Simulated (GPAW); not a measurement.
A calculation with GPAW 26.7.0 of ScCd (native input, structure from a P1 CIF):

run.py

```python
from ase.io import read
from gpaw import PW
from gpaw.dft import DFT

atoms = read('ScCd.cif')

dft = DFT(atoms,
          mode=PW(600),
          xc='PBE',
          kpts={'size': (8, 8, 8), 'gamma': True},
          occupations={'name': 'fermi-dirac', 'width': 0.05},
          nbands=22,
          convergence={'density': 1e-05, 'energy': 1e-05},
          maxiter=150,
          txt='gpaw.txt')
print(f'Energy: {dft.calculate_energy():.6f} eV')
print('Forces (eV/A):')
print(dft.calculate_forces().round(4))
print('Stress (eV/A^3):', dft.calculate_stress().round(6))
dft.write_gpw_file('gs.gpw')
```

File ScCd.cif:

```cif
data_ScCd
_cell_length_a 3.52625559
_cell_length_b 3.52625559
_cell_length_c 3.52625559
_cell_angle_alpha 90.00000000
_cell_angle_beta 90.00000000
_cell_angle_gamma 90.00000000
_space_group_name_H-M_alt 'P1'
_space_group_name_Hall 'P 1'
_space_group_IT_number 1
loop_
_space_group_symop_operation_xyz
'x,y,z'
loop_
_atom_site_label
_atom_site_type_symbol
_atom_site_symmetry_multiplicity
_atom_site_Wyckoff_symbol
_atom_site_fract_x
_atom_site_fract_y
_atom_site_fract_z
_atom_site_occupancy
Cd1 Cd 1 a 0.0000000000 0.0000000000 0.0000000000 1
Sc1 Sc 1 a 0.5000000000 0.5000000000 0.5000000000 1
```

Potentials or basis: GPAW PAW data sets (gpaw-data 1.2.1), pw.

Run with:

```bash
$ OMP_NUM_THREADS=1 python run.py
```

The cell comes from a database or a generator and needn't be the stable form of this composition.

Task: Write the same calculation in another form: ASE script, structure typed inline.

Result: As run:

File run.py:

```python
from ase import Atoms
from ase.dft.bandgap import bandgap
from ase.io import write
from ase.units import GPa
from gpaw import GPAW, PW

atoms = Atoms(['Cd', 'Sc'],
              cell=[[3.52625559, 0.0, 0.0],
                    [0.0, 3.52625559, 0.0],
                    [0.0, 0.0, 3.52625559]],
              scaled_positions=[[0.0, 0.0, 0.0],
                                [0.5, 0.5, 0.5]],
              pbc=True)

calc = GPAW(mode=PW(600),
            xc='PBE',
            kpts={'size': (8, 8, 8), 'gamma': True},
            occupations={'name': 'fermi-dirac', 'width': 0.05},
            nbands=22,
            convergence={'density': 1e-05, 'energy': 1e-05},
            maxiter=150,
            txt='gpaw.txt')
atoms.calc = calc
energy = atoms.get_potential_energy()
forces = atoms.get_forces()
stress = atoms.get_stress()
calc.write('gs.gpw')
write('result.traj', atoms)
print(f'Energy: {energy:.6f} eV')
print('Forces (eV/A):')
print(forces.round(4))
print('Stress (GPa):', (stress / GPa).round(3))
print('Fermi level:', round(calc.get_fermi_level(), 4), 'eV')
print(f'Gap: {bandgap(calc)[0]:.4f} eV, direct: {bandgap(calc, direct=True)[0]:.4f} eV')
```

Potentials or basis: GPAW PAW data sets (gpaw-data 1.2.1), pw.

Run with:

```sh
$ OMP_NUM_THREADS=1 python run.py
```

Both were run:

|  | native input, structure from a P1 CIF | ASE script, structure typed inline |
| --- | --- | --- |
| Pressure | 0.6 GPa | 0.6 GPa |
| Band gap on the k mesh | none (metal or under the smearing width) | none (metal or under the smearing width) |

Keys that steer only the numerical path or the files written may differ.

Time and hardware: of two timed runs behind this (PBE single point; inputs of 2 atoms), the shorter took 13 s of wall time and the longer 14 s, on one thread of Arm Neoverse V2. The hosts were shared, so the times are rough.
